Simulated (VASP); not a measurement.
# LiBr (P6_3mc) in VASP: a series of runs

One crystal, LiBr, is run at these levels: PBEsol; tasks: single point.

All numbers are computed with VASP 6.6.1; they aren't measurements. Logs are shortened: lines on timing, memory, paths and dates and some standing lists are left out, and cuts for length are marked.

## 1. The structure

Symmetry: P6_3mc, No. 186, hexagonal system. Conventional cell: a = 4.140 Å, b = 4.140 Å, c = 6.693 Å, α = 90.00°, β = 90.00°, γ = 120.00°. Around Li (site symmetry 3m) lie 4 Br at 2.52 to 2.54 Å. Around Br (site symmetry 3m) lie 4 Li at 2.52 to 2.54 Å.

The cell comes from a database or a generator and needn't be the stable form of this composition.

## 2. Single point, PBEsol

Input file INCAR:

```
PREC = Accurate
ENCUT = 520
EDIFF = 1E-7
ISMEAR = 0
SIGMA = 0.1
LREAL = False
LASPH = True
NELM = 80
ALGO = Fast
ISIF = 2
LWAVE = False
LCHARG = False
GGA = PS
NBANDS = 18
```

Input file KPOINTS:

```
regular mesh
0
Gamma
  6 6 4
```

Input file POSCAR:

```
LiBr
1.0
    4.1398709784      0.0000000000      0.0000000000
   -2.0699354892      3.5852334357      0.0000000000
    0.0000000000      0.0000000000      6.6932914900
Li Br
2 2
Direct
    0.6666666700      0.3333333300      0.8768752400
    0.3333333300      0.6666666700      0.3768752400
    0.6666666700      0.3333333300      0.4981227600
    0.3333333300      0.6666666700      0.9981227600
```

Potentials or basis: VASP PAW PBE potentials, release 64 (Li_sv, Br).

Launch:

```bash
cat potpaw_PBE.64/Li_sv/POTCAR potpaw_PBE.64/Br/POTCAR > POTCAR
mpirun -np 1 vasp_std > vasp.out
```

OUTCAR:

```text
PREC = Accurate
   ENCUT = 520
   EDIFF = 1E-7
   ISMEAR = 0
   LREAL = False
   LASPH = True
   NELM = 80
   ISIF = 2
   GGA = PS

 ion  position               nearest neighbor table
   1  0.667  0.333  0.877-   4 2.52   4 2.52   4 2.52   3 2.54
   2  0.333  0.667  0.377-   3 2.52   3 2.52   3 2.52   4 2.54
   3  0.667  0.333  0.498-   2 2.52   2 2.52   2 2.52   1 2.54
   4  0.333  0.667  0.998-   1 2.52   1 2.52   1 2.52   2 2.54

  LATTYP: Found a hexagonal cell.
 ALAT       =     4.1398709784
 C/A-ratio  =     1.6167874615

  Lattice vectors:

 A1 = (   4.1398709784,   0.0000000000,   0.0000000000)
 A2 = (  -2.0699354892,   3.5852334357,   0.0000000000)
 A3 = (   0.0000000000,   0.0000000000,   6.6932914900)

Analysis of symmetry for initial positions (statically):
=====================================================================
 Subroutine PRICEL returns:
 Original cell was already a primitive cell.

 Routine SETGRP: Setting up the symmetry group for a
 hexagonal supercell.

 Subroutine GETGRP returns: Found 12 space group operations
 (whereof  6 operations were pure point group operations)
 out of a pool of 24 trial point group operations.

The static configuration has the point symmetry C_3v.
 The point group associated with its full space group is C_6v.

Analysis of symmetry for dynamics (positions and initial velocities):
=====================================================================
 Subroutine PRICEL returns:
 Original cell was already a primitive cell.

 Routine SETGRP: Setting up the symmetry group for a
 hexagonal supercell.

 Subroutine GETGRP returns: Found 12 space group operations
 (whereof  6 operations were pure point group operations)
 out of a pool of 24 trial point group operations.

The dynamic configuration has the point symmetry C_3v.
 The point group associated with its full space group is C_6v.

 Subroutine INISYM returns: Found 12 space group operations
 (whereof  6 operations are pure point group operations),
 and found     1 'primitive' translations

----------------------------------------------------------------------------------------

                                     Primitive cell

  volume of cell :      99.3445

  direct lattice vectors                    reciprocal lattice vectors
     4.139870978  0.000000000  0.000000000     0.241553422  0.139460933  0.000000000
    -2.069935489  3.585233436  0.000000000     0.000000000  0.278921866  0.000000000
     0.000000000  0.000000000  6.693291490     0.000000000  0.000000000  0.149403324

  length of vectors
     4.139870978  4.139870978  6.693291490     0.278921866  0.278921866  0.149403324

  position of ions in fractional coordinates (direct lattice)
     0.666666670  0.333333330  0.876875240
     0.333333330  0.666666670  0.376875240
     0.666666670  0.333333330  0.498122760
     0.333333330  0.666666670  0.998122760

  ion indices of the primitive-cell ions
   primitive index   ion index
                 1           1
                 2           2
                 3           3
                 4           4

----------------------------------------------------------------------------------------

 KPOINTS: regular mesh

Automatic generation of k-mesh.
 Grid dimensions read from file:
 generate k-points for:    6    6    4

 Generating k-lattice:

  Cartesian coordinates                     Fractional coordinates (reciprocal lattice)
     0.040258904  0.023243489  0.000000000     0.166666667  0.000000000  0.000000000
     0.000000000  0.046486978  0.000000000     0.000000000  0.166666667  0.000000000
     0.000000000  0.000000000  0.037350831     0.000000000  0.000000000  0.250000000

  Length of vectors
     0.046486978  0.046486978  0.037350831

  Shift w.r.t. Gamma in fractional coordinates (k-lattice)
     0.000000000  0.000000000  0.000000000

 Subroutine IBZKPT returns following result:
 ===========================================

 Found     21 irreducible k-points:

 Following reciprocal coordinates:
            Coordinates               Weight
  0.000000  0.000000  0.000000      1.000000
  0.166667  0.000000  0.000000      6.000000
  0.333333 -0.000000  0.000000      6.000000
  0.500000  0.000000  0.000000      3.000000
  0.166667  0.166667  0.000000      6.000000
  0.333333  0.166667  0.000000     12.000000
[... 13 lines left out ...]
  0.333333  0.166667  0.500000     12.000000
  0.333333  0.333333  0.500000      2.000000
   k-points           NKPTS =     21   k-points in BZ     NKDIM =     21   number of bands    NBANDS=     18
   number of dos      NEDOS =    301   number of ions     NIONS =      4
   total plane-waves  NPLWV =  51200
   dimension x,y,z NGX =    32 NGY =   32 NGZ =   50
   dimension x,y,z NGXF=    64 NGYF=   64 NGZF=  100
   ions per type =               2   2
   NGX,Y,Z   is equivalent  to a cutoff of  12.85, 12.85, 12.42 a.u.
   NGXF,Y,Z  is equivalent  to a cutoff of  25.70, 25.70, 24.84 a.u.
 SYSTEM =  unknown system
   PREC   = accura    normal or accurate (medium, high low for compatibility)
   ISTART =      0    job   : 0-new  1-cont  2-samecut
   ICHARG =      2    charge: 1-file 2-atom 10-const
   ISPIN  =      1    spin polarized calculation?
   LNONCOLLINEAR =      F non collinear calculations
   LSORBIT =      F    spin-orbit coupling
   LASPH  =      T    aspherical Exc in radial PAW
   ENCUT  =  520.0 eV  38.22 Ry    6.18 a.u.   7.70  7.70 12.45*2*pi/ulx,y,z
   NELM   =     80;   NELMIN=  2; NELMDL= -5     # of ELM steps
   EDIFF  = 0.1E-06   stopping-criterion for ELM
   LREAL  =      F    real-space projection
   EDIFFG = 0.1E-05   stopping-criterion for IOM
   NSW    =      0    number of steps for IOM
   IBRION =     -1    ionic relax: 0-MD 1-quasi-New 2-CG
   NFREE  =      0    steps in history (QN), initial steepest desc. (CG)
   ISIF   =      2    stress and relaxation
   ISYM   =      2    0-nonsym 1-usesym 2-fastsym
   POTIM  = 0.5000    time-step for ionic-motion
   TEBEG  =    0.0;   TEEND  =   0.0 temperature during run
   PSTRESS=    0.0 pullay stress
   NELECT =      20.0000    total number of electrons
   NUPDOWN=      -1.0000    fix difference up-down
   EMIN   =  10.00;   EMAX   =-10.00  energy-range for DOS
   EFERMI =   0.00;   METHOD = LEGACY
   ISMEAR =     0;   SIGMA  =   0.10  broadening in eV -4-tet -1-fermi 0-gaus
   EFERMI_NEDOS =   21; number of points for ismear=-14 and -15
   IALGO  =     68    algorithm
   IMIX   =      4    mixing-type and parameters
     AMIX     =   0.40;   BMIX     =  1.00
     AMIX_MAG =   1.60;   BMIX_MAG =  1.00
  volume/ion in A,a.u.               =      24.84       167.60
  Fermi-wavevector in a.u.,A,eV,Ry     =   0.959482  1.813158 12.525601  0.920606
  Thomas-Fermi vector in A             =   2.088682
   LORBIT       =      0    0 simple, 1 ext, 2 COOP (PROOUT), +10 PAW based schemes
   GGA     = PS    functional components
   LHFCALC =     F    Hartree Fock is set to
   AEXX    =    0.0000 exact exchange contribution
   IVDW    =     0    specifies the selected vdW correction
   LEPSILON=     F    determine dielectric tensor
   LRPA    =     F    only Hartree local field effects (RPA)
 non-spin polarized calculation
 RMM-DIIS sequential band-by-band and
 Gauss-broadening in eV      SIGMA  =   0.10
  energy-cutoff  :      520.00
  volume of cell :       99.34
 maximum number of plane-waves:      2719
 NGX is ok and might be reduce to    32
   NGX = 15   NGY = 15   NGZ = 25

 number of electron      20.0000006 magnetization

 Free energy of the ion-electron system (eV)
  ---------------------------------------------------
  ext. energy  EPLUGINS =         0.00000000
  ---------------------------------------------------
  free energy    TOTEN  =       -13.81150687 eV

  energy without entropy =      -13.81150687  energy(sigma->0) =      -13.81150687

 E-fermi :  -0.7157     XC(G=0):  -7.6760

 val. band max:       -1.2526170198   @ k =   0.0000   0.0000   0.0000
 cond. band min:       3.5696778676   @ k =   0.0000   0.0000   0.0000
 fundamental gap:      4.8222948875
 Fermi energy:        -0.7156626668

 k-point     1 :       0.0000    0.0000    0.0000
  band No.  band energies     occupation
      1     -44.2734      2.00000
      2     -44.2726      2.00000
      3     -14.1591      2.00000
      4     -13.8935      2.00000
      5      -3.4478      2.00000
      6      -1.6439      2.00000
[... 10 lines left out ...]
     17       8.2756      0.00000
     18       8.8270      0.00000

 k-point     2 :       0.1667    0.0000    0.0000
  band No.  band energies     occupation
      1     -44.2732      2.00000
      2     -44.2725      2.00000
      3     -14.1058      2.00000
      4     -13.8698      2.00000
      5      -3.2990      2.00000
      6      -2.0933      2.00000
[... 10 lines left out ...]
     17       8.4859      0.00000
     18       8.8338      0.00000

 k-point     3 :       0.3333   -0.0000    0.0000
  band No.  band energies     occupation
      1     -44.2728      2.00000
      2     -44.2723      2.00000
      3     -13.9858      2.00000
      4     -13.8310      2.00000
      5      -3.0208      2.00000
      6      -2.7686      2.00000
[... 10 lines left out ...]
     17       9.0130      0.00000
     18       9.8172      0.00000

 k-point     4 :       0.5000    0.0000    0.0000
  band No.  band energies     occupation
      1     -44.2726      2.00000
      2     -44.2723      2.00000
      3     -13.9093      2.00000
      4     -13.8256      2.00000
      5      -3.2772      2.00000
      6      -2.7914      2.00000
[... 312 lines left out ...]
      4     -13.9307      2.00000
      5      -2.8070      2.00000
      6      -2.8070      2.00000
[... 10 lines left out ...]
     17       8.8055      0.00000
     18       8.8055      0.00000

 k-point    20 :       0.3333    0.1667    0.5000
  band No.  band energies     occupation
      1     -44.2724      2.00000
      2     -44.2724      2.00000
      3     -13.8680      2.00000
      4     -13.8680      2.00000
      5      -3.0950      2.00000
      6      -3.0950      2.00000
[... 10 lines left out ...]
     17       9.5262      0.00000
     18       9.5262      0.00000

 k-point    21 :       0.3333    0.3333    0.5000
  band No.  band energies     occupation
      1     -44.2724      2.00000
      2     -44.2724      2.00000
      3     -13.8468      2.00000
      4     -13.8468      2.00000
      5      -2.9059      2.00000
      6      -2.9059      2.00000
[... 10 lines left out ...]
     17       9.6874      0.00000
     18       9.7145      0.00000

------------------------ aborting loop because EDIFF is reached ----------------------------------------

  FORCE on cell =-STRESS in cart. coord.  units (eV):
  Direction    XX          YY          ZZ          XY          YZ          ZX
  --------------------------------------------------------------------------------------
  -------------------------------------------------------------------------------------
  Total       -0.1304176     -0.1304176     -0.2350650      0.0000000      0.0000000      0.0000000
  in kB       -2.1033078     -2.1033078     -3.7910063      0.0000000      0.0000000      0.0000000
  external PRESSURE =      -2.6658739 kB  Pullay stress =       0.0000000 kB

 VOLUME and BASIS-vectors are now :
 -----------------------------------------------------------------------------
  energy-cutoff  :      520.00
  volume of cell :       99.34
      direct lattice vectors                 reciprocal lattice vectors
     4.139870978  0.000000000  0.000000000     0.241553422  0.139460933  0.000000000
    -2.069935489  3.585233436  0.000000000     0.000000000  0.278921866  0.000000000
     0.000000000  0.000000000  6.693291490     0.000000000  0.000000000  0.149403324

 POSITION                                       TOTAL-FORCE (eV/Angst)
 -----------------------------------------------------------------------------------
      2.06994      1.19508      5.86918        -0.000000      0.000000     -0.002599
     -0.00000      2.39016      2.52254         0.000000     -0.000000     -0.002599
      2.06994      1.19508      3.33408         0.000000      0.000000      0.002599
     -0.00000      2.39016      6.68073        -0.000000     -0.000000      0.002599
 -----------------------------------------------------------------------------------
    total drift:                                0.000004     -0.000003     -0.001068

  FREE ENERGIE OF THE ION-ELECTRON SYSTEM (eV)
  ---------------------------------------------------
  free  energy   TOTEN  =       -13.8115068661 eV

  energy  without entropy=      -13.8115068661  energy(sigma->0) =      -13.81150687
```

It took 27 s on 1 thread of Intel Xeon 6975P-C (Granite Rapids), shared host; peak memory 0.22 GiB.

Results:

| Property | Result |
| --- | --- |
| Free energy | -13.8115 eV |
| Band gap on the k mesh | 4.82 eV, direct |

Forces on the atoms (eV/Å):
```
Li   0.000  0.000 -0.003
Li   0.000  0.000 -0.003
Br   0.000  0.000  0.003
Br   0.000  0.000  0.003
```

Levels at points of the mesh, in eV from the valence-band top:
| k point | band 7 | band 8 | band 9 | band 10 | band 11 | band 12 | band 13 | band 14 |
| --- | --- | --- | --- | --- | --- | --- | --- | --- |
| (0.00, 0.00, 0.00) | -0.39 | -0.04 | -0.04 | 0.00 | 4.82 | 6.82 | 8.59 | 8.59 |
| (0.50, 0.00, 0.00) | -1.26 | -0.96 | -0.65 | -0.36 | 6.69 | 6.77 | 7.71 | 8.91 |
| (0.00, 0.00, 0.50) | -0.22 | -0.22 | -0.22 | -0.22 | 6.16 | 6.16 | 8.82 | 8.82 |
| (0.50, 0.00, 0.50) | -0.68 | -0.68 | -0.64 | -0.64 | 6.20 | 6.20 | 8.50 | 8.50 |

Caveat: the cutoff is under 1.25 times the usual one of these potentials, so pressure, stress and relaxed cells hold a basis-set (Pulay) error; the PAW data sets were made with another functional, which shifts forces and pressure a little. A hybrid or GW would open this gap; PBEsol tends to underestimate it.

## 3. Single point, PBEsol

This run uses another cell than the first one, of 24.49 Å³/atom, 0.986 times its volume.

Input file INCAR:

```
SYSTEM = LiBr
PREC     = Accurate       ! precision mode
ENCUT    = 520            ! plane-wave cutoff, eV
EDIFF    = 1E-6           ! SCF threshold, eV
ISMEAR   = 0              ! smearing method
SIGMA    = 0.05           ! smearing width, eV
LREAL    = .FALSE.        ! projectors in reciprocal space
LASPH    = .TRUE.         ! aspherical terms in the spheres
NELM     = 100            ! most SCF steps
ALGO     = Fast           ! electronic algorithm
ISIF     = 2              ! what is computed and relaxed
LWAVE    = .FALSE.        ! write WAVECAR
LCHARG   = .FALSE.        ! write CHGCAR
GGA      = PS             ! functional
NBANDS   = 18             ! bands
```

Input file KPOINTS:

```
regular mesh
0
G
  6 6 4
  0 0 0
```

Input file POSCAR:

```
LiBr
1.0
    4.1328245732      0.0000000000      0.0000000000
   -2.0664122866      3.5791310698      0.0000000000
    0.0000000000      0.0000000000      6.6215844883
Li Br
2 2
Direct
    0.6666666667      0.3333333333      0.8778157160
    0.3333333333      0.6666666667      0.3778157160
    0.6666666667      0.3333333333      0.4971822840
    0.3333333333      0.6666666667      0.9971822840
```

Potentials or basis: VASP PAW PBE potentials, release 64 (Li_sv, Br).

Launch:

```bash
cat potpaw_PBE.64/Li_sv/POTCAR potpaw_PBE.64/Br/POTCAR > POTCAR
mpirun -np 1 vasp_std > vasp.out
```

OUTCAR:

```text
SYSTEM = LiBr
   PREC = Accurate
   ENCUT = 520
   EDIFF = 1E-6
   ISMEAR = 0
   LREAL = .FALSE.
   LASPH = .TRUE.
   NELM = 100
   ISIF = 2
   GGA = PS

 ion  position               nearest neighbor table
   1  0.667  0.333  0.878-   4 2.51   4 2.51   4 2.51   3 2.52
   2  0.333  0.667  0.378-   3 2.51   3 2.51   3 2.51   4 2.52
   3  0.667  0.333  0.497-   2 2.51   2 2.51   2 2.51   1 2.52
   4  0.333  0.667  0.997-   1 2.51   1 2.51   1 2.51   2 2.52

  LATTYP: Found a hexagonal cell.
 ALAT       =     4.1328245732
 C/A-ratio  =     1.6021934566
[... 637 lines left out ...]
  Direction    XX          YY          ZZ          XY          YZ          ZX
  --------------------------------------------------------------------------------------
  -------------------------------------------------------------------------------------
  Total        0.0181363      0.0181363     -0.0016577      0.0000000     -0.0000000      0.0000000
  in kB        0.2966694      0.2966694     -0.0271164      0.0000000     -0.0000000      0.0000000
  external PRESSURE =       0.1887408 kB  Pullay stress =       0.0000000 kB

 VOLUME and BASIS-vectors are now :
 -----------------------------------------------------------------------------
  energy-cutoff  :      520.00
  volume of cell :       97.95
      direct lattice vectors                 reciprocal lattice vectors
     4.132824573  0.000000000  0.000000000     0.241965267  0.139698712  0.000000000
    -2.066412287  3.579131070  0.000000000     0.000000000  0.279397424  0.000000000
     0.000000000  0.000000000  6.621584488     0.000000000  0.000000000  0.151021255

 POSITION                                       TOTAL-FORCE (eV/Angst)
 -----------------------------------------------------------------------------------
      2.06641      1.19304      5.81253         0.000000     -0.000000     -0.000340
     -0.00000      2.38609      2.50174        -0.000000      0.000000     -0.000340
      2.06641      1.19304      3.29213        -0.000000      0.000000      0.000340
     -0.00000      2.38609      6.60293         0.000000      0.000000      0.000340
 -----------------------------------------------------------------------------------
    total drift:                               -0.000000     -0.000001     -0.001204

  FREE ENERGIE OF THE ION-ELECTRON SYSTEM (eV)
  ---------------------------------------------------
  free  energy   TOTEN  =       -13.8125270463 eV

  energy  without entropy=      -13.8125270463  energy(sigma->0) =      -13.81252705
```

Run time: 33 s. Hardware: 1 thread of Intel Xeon Platinum 8488C (Sapphire Rapids), shared host; peak memory 0.21 GiB.

Results:

```yaml
Free_energy: -13.8125 eV
Band_gap_on_the_k_mesh: 4.83 eV, direct
```

Caveat: the cutoff is under 1.25 times the usual one of these potentials, so pressure, stress and relaxed cells hold a basis-set (Pulay) error; the PAW data sets were made with another functional, which shifts forces and pressure a little. A k mesh can miss the band edges.
